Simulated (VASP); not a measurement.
Crystal: GdSe.

```
Gd Se
1.0
     0.00000    2.88550    2.88550
     2.88550    0.00000    2.88550
     2.88550    2.88550    0.00000
Gd Se
1 1
Direct
  0.00000 0.00000 0.00000
  0.50000 0.50000 0.50000
```

| Property | Result |
| --- | --- |
| Program | VASP 6.6.1 |
| Task | single point |
| Functional | PBE |
| Potentials or basis | VASP PAW PBE potentials, release 64 (Gd, Se) |
| Cutoff | 520 eV |
| k mesh | 8 × 8 × 8 |
| Occupations | fermi-dirac, width 0.05 eV |
| Spin | collinear spin, ferromagnetic start |
| Starting moments | [7.0, 0.0] μB |

On this cell: pressure 3.3 GPa; largest force zero by symmetry; net moment 6.75 μB per cell; site moments Gd +6.62; Se -0.03 μB; band gap on the k mesh none (metal or under the smearing width).

The same run follows on a disturbed copy (atoms moved at random, drawn with an rms of 0.05 Å):

```
Gd Se
1.0
     0.00000    2.88550    2.88550
     2.88550    0.00000    2.88550
     2.88550    2.88550    0.00000
Gd Se
1 1
Direct
  0.00474 0.99135 0.00466
  0.50032 0.49997 0.50285
```

Task: What changes?

Result: The energy (extrapolated to zero smearing) moves by +1.5 meV/atom; pressure 3.3 GPa; largest force 0.211 eV/Å; net moment 6.75 μB per cell; site moments Gd +6.62; Se -0.03 μB; band gap on the k mesh none (metal or under the smearing width).

Forces in eV/Å, atoms in the order of the input:
```
Gd   0.142 -0.130  0.088
Se  -0.142  0.130 -0.088
```

Caveats: spin-orbit coupling is left out, which moves the levels of the heavy elements; a cell with one magnetic atom can't hold antiferromagnetic order, which such compounds often take; without U or exact exchange the f levels are misplaced, which can shift volumes.

Timing: of two timed runs behind this (PBE single point; inputs of 2 atoms), the shorter took 91 s of wall time and the longer 12 min, on one MPI rank of Intel Xeon 6975P-C (Granite Rapids). Launch command: `mpirun -np 1 vasp_std > vasp.out`. The hosts were shared with other jobs, which can slow a run.
